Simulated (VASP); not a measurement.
# LiHF$_{2}$ in VASP 6.6.1, single-point calculation

INCAR

```
NELM = 120
NSW = 0
LREAL = .FALSE.
LASPH = .TRUE.
NBANDS = 17
ISMEAR = 0
IBRION = -1
EDIFF = 1E-7
SIGMA = 0.5
GGA = PE
LCHARG = .FALSE.
PREC = Accurate
ENCUT = 350
LWAVE = .FALSE.
ISIF = 2
```

KPOINTS

```
KPOINTS created by Atomic Simulation Environment
0
Gamma
10 10 6
0 0 0
```

POSCAR

```
Li H  F
 1.0000000000000000
     2.5291183803999999   -1.5013741091999999   -0.2569579513000000
     2.5291183803999999    1.5013741091999999   -0.2569579513000000
    -2.9271925867999999    0.0000000000000000    4.6845733073000000
 Li  H   F
   1   1   2
Cartesian
  0.0000000000000000 -0.0000000000000000  0.0000000000000000
 -1.4635962934000002  0.0000000000000000  2.3422866536500004
 -1.3465208677331229 -0.0000000000000000  3.4715312151635982
  3.4775650417331221 -0.0000000000000001  0.6991261895364026
```

The recommended PBE PAW datasets give the neutral cell 18 valence electrons.

Command

```
mpirun -np 1 vasp_std
```

OSZICAR

```
N       E                     dE             d eps       ncg     rms          rms(c)
DAV:   1     0.558688700541E+02    0.55869E+02   -0.77124E+03  6137   0.777E+02
DAV:   2    -0.169592822019E+02   -0.72828E+02   -0.71147E+02  7696   0.207E+02
DAV:   3    -0.193707392493E+02   -0.24115E+01   -0.24030E+01  7035   0.340E+01
DAV:   4    -0.194241252333E+02   -0.53386E-01   -0.53349E-01  7039   0.523E+00
DAV:   5    -0.194257044117E+02   -0.15792E-02   -0.15791E-02  6822   0.718E-01    0.596E+00
DAV:   6    -0.184936418614E+02    0.93206E+00   -0.15450E+00  5993   0.108E+01    0.251E+00
DAV:   7    -0.184583364188E+02    0.35305E-01   -0.95917E-02  7552   0.271E+00    0.149E+00
DAV:   8    -0.184611247227E+02   -0.27883E-02   -0.39700E-02  6762   0.203E+00    0.157E-01
DAV:   9    -0.184619203062E+02   -0.79558E-03   -0.40690E-03  6619   0.529E-01    0.817E-02
DAV:  10    -0.184621602296E+02   -0.23992E-03   -0.25418E-04  6117   0.160E-01    0.221E-02
DAV:  11    -0.184622059986E+02   -0.45769E-04   -0.61677E-05  6274   0.641E-02    0.149E-02
DAV:  12    -0.184622110403E+02   -0.50417E-05   -0.12217E-05  6197   0.272E-02    0.335E-03
DAV:  13    -0.184622112496E+02   -0.20932E-06   -0.34575E-07  7964   0.573E-03    0.816E-04
DAV:  14    -0.184622113315E+02   -0.81935E-07   -0.73077E-08  5149   0.238E-03
   1 F= -.18462211E+02 E0= -.18462211E+02  d E =-.408326E-10
```

From OUTCAR

```
k-points           NKPTS =    172   k-points in BZ     NKDIM =    172   number of bands    NBANDS=     17

   NELECT =      18.0000    total number of electrons

   dimension x,y,z NGX =    18 NGY =   18 NGZ =   36
   dimension x,y,z NGXF=    36 NGYF=   36 NGZF=   72

  energy-cutoff  :      350.00
  volume of cell :       33.32
      direct lattice vectors                 reciprocal lattice vectors
     2.529118380 -1.501374109 -0.256957951     0.211099067 -0.333028255  0.131906918
     2.529118380  1.501374109 -0.256957951     0.211099067  0.333028255  0.131906918
    -2.927192587  0.000000000  4.684573307     0.023158388  0.000000000  0.227937315

 k-points in reciprocal lattice and weights: KPOINTS created by Atomic Simulation Env
   0.00000000  0.00000000  0.00000000       0.002
   0.10000000 -0.00000000 -0.00000000       0.007
   0.20000000 -0.00000000 -0.00000000       0.007
   0.30000000  0.00000000 -0.00000000       0.007
   0.40000000  0.00000000 -0.00000000       0.007
   0.50000000  0.00000000 -0.00000000       0.003
   0.10000000  0.10000000 -0.00000000       0.003
   0.20000000  0.10000000  0.00000000       0.007
   ...

 E-fermi :  -0.5765

 k-point     1 :       0.0000    0.0000    0.0000
  band No.  band energies     occupation
      1     -43.5381      2.00000
      2     -23.8697      2.00000
      3     -22.4180      2.00000
      4      -8.4884      2.00000
      5      -3.2586      2.00000
      6      -3.2237      2.00000
      7      -3.0573      2.00000
      8      -3.0352      2.00000
      9      -3.0068      2.00000
     10       5.7201      0.00000
     11      10.3587      0.00000
     12      14.9955      0.00000
     13      15.8813      0.00000
     14      17.1892      0.00000
     15      17.5483      0.00000
     16      20.8674      0.00000
     17      21.4172      0.00000

 k-point     2 :       0.1000   -0.0000   -0.0000
  band No.  band energies     occupation
      1     -43.5351      2.00000
      2     -23.8420      2.00000
      3     -22.4121      2.00000
      4      -8.4113      2.00000
      5      -3.4230      2.00000
      6      -3.3392      2.00000
      7      -3.2980      2.00000
      8      -3.0341      2.00000
      9      -2.9632      2.00000
     10       6.0750      0.00000
     11      10.6374      0.00000
     12      14.7623      0.00000
     13      15.7800      0.00000
     14      17.2399      0.00000
     15      17.5045      0.00000
     16      18.8994      0.00000
     17      21.5465      0.00000

 k-point     3 :       0.2000   -0.0000   -0.0000
  band No.  band energies     occupation
      1     -43.5281      2.00000
      2     -23.7487      2.00000
      3     -22.4107      2.00000
      4      -8.1978      2.00000
      5      -3.9343      2.00000
      6      -3.6955      2.00000
      7      -3.5346      2.00000
      8      -3.1772      2.00000
      9      -2.9302      2.00000
     10       7.0148      0.00000
     11      11.2210      0.00000
     12      14.3486      0.00000
     13      15.6573      0.00000
     14      16.5282      0.00000
     15      17.2577      0.00000
     16      17.4011      0.00000
     17      21.6861      0.00000

 ...

  Total       -6.4728653     -6.7304533     -5.3212337      0.0000000      0.0000000      0.1058309
  in kB     -311.2680188   -323.6549474   -255.8882039      0.0000000      0.0000000      5.0892108
  external PRESSURE =    -296.9370567 kB  Pullay stress =       0.0000000 kB

 POSITION                                       TOTAL-FORCE (eV/Angst)
 -----------------------------------------------------------------------------------
      0.00000      0.00000      0.00000        -0.000000      0.000000      0.000000
     -1.46360      0.00000      2.34229        -0.000000      0.000000      0.000000
     -1.34652      0.00000      3.47153         0.021244      0.000000      0.073138
      3.47757      0.00000      0.69913        -0.021244      0.000000     -0.073138
 -----------------------------------------------------------------------------------
    total drift:                                0.000000      0.000000     -0.000000

  FREE ENERGIE OF THE ION-ELECTRON SYSTEM (eV)
  ---------------------------------------------------
  free  energy   TOTEN  =       -18.4622113315 eV

  energy  without entropy=      -18.4622113315  energy(sigma->0) =      -18.46221133
```

It converged. Results: gap between bands v and c on the k mesh 8.51 eV; least direct gap on the k mesh 8.73 eV; pressure -29.7 GPa; largest force 0.08 eV/Å. Band v is the last that the valence electrons fill when counted band by band, and c is the next.

These settings aren't sound, so the numbers aren't properties of the crystal.

On sound settings PBE gives a gap of 8.32 eV on its mesh and a pressure of 3.4 GPa for the intended cell.

The run took about 37 s on one core of a shared host (Intel Xeon Platinum 8488C) and held 0.16 GiB at most.
